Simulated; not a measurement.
**HgF2: the effect of functional**

Crystal: HgF2.

```
Hg F
1.0
     0.00000    2.80645    2.80645
     2.80645    0.00000    2.80645
     2.80645    2.80645    0.00000
Hg F
1 2
Direct
  0.00000 0.00000 0.00000
  0.75000 0.75000 0.75000
  0.25000 0.25000 0.25000
```

The cell isn't the ideal one: volume scaled by 1.04.

Alike in all runs:

| Quantity | Value |
| --- | --- |
| Program | unnamed code |
| Task | single point |
| Potentials or basis | built-in PAW |
| Cutoff | 420 eV (not typed: the program's choice for these potentials) |
| k mesh | 8 × 8 × 8 |
| Occupations | fermi-dirac, width 0.05 eV |
| Spin | no spin polarisation |

```csv
functional,gap on the mesh (eV),pressure (GPa)
LDA,0.69,-8.3
PBE,0.94,1.5
PBEsol,?,?
```

Q: What does the run with functional PBEsol give?

A: gap on the mesh 0.80 eV; pressure -3.7 GPa.

Caveats: spin-orbit coupling is left out, which moves the levels of the heavy elements; the PAW data sets come from PBE, with cores solved anew for the run's functional, which leaves a small shift of forces and pressure (some runs).

Wall-clock times with 3 atoms in the input: PBE single point, 1.4 s; LDA single point, 1.9 s; PBEsol single point, 2 s. They ran on 2 threads of Arm Neoverse N1. This isn't a like-for-like benchmark. The hosts were shared, so the times are rough. The program was a development build.
